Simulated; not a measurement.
A surface is cut from this relaxed crystal of Ti:

```cif
data_structure
_symmetry_space_group_name_H-M 'P6/mmm'
_symmetry_Int_Tables_number 191
_cell_length_a 4.5795
_cell_length_b 4.5795
_cell_length_c 2.8322
_cell_angle_alpha 90.000
_cell_angle_beta 90.000
_cell_angle_gamma 120.000
_cell_volume 51.44
loop_
_atom_site_label
_atom_site_type_symbol
_atom_site_symmetry_multiplicity
_atom_site_Wyckoff_symbol
_atom_site_fract_x
_atom_site_fract_y
_atom_site_fract_z
_atom_site_occupancy
Ti1 Ti 1 a 0.00000 0.00000 0.00000 1
Ti2 Ti 2 d 0.33333 0.66667 0.50000 1
```

Miller indices refer to the conventional cell of P6/mmm (No. 191), a = 4.580 Å, b = 4.580 Å, c = 2.832 Å, α = 90.00°, β = 90.00°, γ = 120.00°.

Level of theory: DFT PBE, scalar-relativistic, plane waves, PAW. Cutoff 420 eV, Gaussian smearing of 0.10 eV, no spin polarisation. A dipole correction acts along the normal.

A relaxed slab with low-index faces, about a nanometre thick, has these properties:

| Item | Value |
| --- | --- |
| Surface energy (mean of both faces) | 2.16 J/m² |
| Work function | 3.67 eV (top), 3.41 eV (bottom) |
| Dipole of the slab along +c, per cell | -0.02 e·Å |

(1) Which low-index plane was cut?

Results:

(1) The (100) plane.

The reference crystal is a form of Ti, which isn't its usual structure.

Wall times, where recorded: PBE cell relaxation (3 atoms), 5.8 s on 4 threads; PBE single point (2 runs, 3 to 8 atoms), 11 to 85 s each on one thread; PBE relaxation (8 atoms), 4 min on one thread. They ran on various AMD EPYC, Arm Neoverse and Intel Xeon processors. Each time covers all that its run computed. The hosts were shared, so the times are rough. The program was a development build.
